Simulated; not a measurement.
The system is NbIr.

```
Ir Nb
1.0
     2.85035    0.00000    0.00000
     0.00000    2.85035    0.00000
     0.00000    0.00000    3.86100
Ir Nb
1 1
Direct
  0.00000 0.00000 0.00000
  0.50000 0.50000 0.50000
```

Base run:

* Program: an electronic-structure code
* Functional: r2SCAN
* Potentials or basis: built-in PAW
* Cutoff: 500 eV (not typed: the program's choice for these potentials)
* k mesh: 9 × 9 × 7
* Occupations: fermi-dirac, width 0.05 eV
* Spin: no spin polarisation

Its results: band gap on the k mesh none (metal or under the smearing width); pressure 2.6 GPa.

Problem. After a change of settings the same cell gave: band gap on the k mesh none (metal or under the smearing width); pressure 9.8 GPa. Which change was it?
A. functional from r2SCAN to RPBE; cutoff from 500 eV (not typed: the program's choice for these potentials) to 420 eV (not typed: the program's choice for these potentials)
B. spin from no spin polarisation to spin-orbit coupling, no magnetisation; potential files from those of the base run to others of the same set
C. functional from r2SCAN to LDA; cutoff from 500 eV (not typed: the program's choice for these potentials) to 420 eV (not typed: the program's choice for these potentials); spin from no spin polarisation to spin-orbit coupling, no magnetisation; potential files from those of the base run to others of the same set

Solution. A.

Caveats: spin-orbit coupling is left out, which moves the levels of the heavy elements; the PAW data sets come from PBE, with cores solved anew for the run's functional, which leaves a small shift of forces and pressure.

Runs at the PBE level aren't shown here.

Wall time of the runs with 2 atoms in the input: RPBE band structure, 2.2 s; r2SCAN band structure, 4.5 s; LDA band structure with spin-orbit coupling, 16 s; r2SCAN band structure with spin-orbit coupling, 30 s. They ran on 2 threads of Arm Neoverse V2. Launch command: `dft run input.yaml --threads 2 --pin off --max-ram 5632MiB --backend cpu --events-out ev --progress --plain --runs-dir out`. The times give a sense of scale, and aren't a controlled comparison. The hosts were shared with other jobs. The program was a development build.
